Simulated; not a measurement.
How the vibrations of Al3Cu2 change with volume

All numbers below come from DFT PBE, scalar-relativistic, plane waves, PAW. Plane waves to 420 eV; Γ-centred k mesh 12×12×8; Fermi-Dirac smearing of 0.15 eV. No spin polarisation. Phonons by linear response, acoustic sum rule imposed.

Relaxed structure:
```
Al Cu
1.0
     4.14492    0.00000    0.00000
    -2.07246    3.58961    0.00000
     0.00000    0.00000    5.04735
Al Cu
3 2
Direct
  0.00000 0.00000 0.00000
  0.33333 0.66667 0.35147
  0.66667 0.33333 0.64853
  0.33333 0.66667 0.84073
  0.66667 0.33333 0.15927
```

In a metal, frequencies depend on the k mesh and the smearing, soft modes most.

Cells at 0.98 and 1.02 times the equilibrium volume were relaxed in shape and atoms as far as symmetry leaves them free; γ = −d ln ν / d ln V, modes matched by rank.

Question: Give the optical frequencies at Γ (cm⁻¹) at the three volumes and the mode Grüneisen parameters.

Answer:
```
0.98 V    V  1.02 V     γ  degeneracy
   123  116     110  2.82           2
   152  146     139  2.12           1
   179  173     168  1.58           1
   198  191     183  1.97           2
   268  258     248  1.96           2
   318  305     294  1.98           2
   320  308     296  1.92           1
   352  339     327  1.81           1
```

Question: What pressures hold the two strained cells, and what bulk modulus follows?

Answer: 2.13 GPa at 0.98 V and -1.90 GPa at 1.02 V, so B = −dP/d ln V ≈ 101 GPa.

Wall time of the runs, where recorded: PBE cell relaxation (5 atoms), 42 s; PBE fixed-volume relaxation (2 runs, 5 atoms), 45 to 48 s each; PBE phonon run (3 runs), 5 to 5.1 min each. They ran on 2 threads of Arm Neoverse V1. Launch command: `dft run input.yaml --threads 2 --pin off --max-ram 7168MiB --backend cpu --events-out ev --progress --plain --runs-dir out`. Each time covers all that its run computed. The hosts were shared with other jobs. The program was a development build.
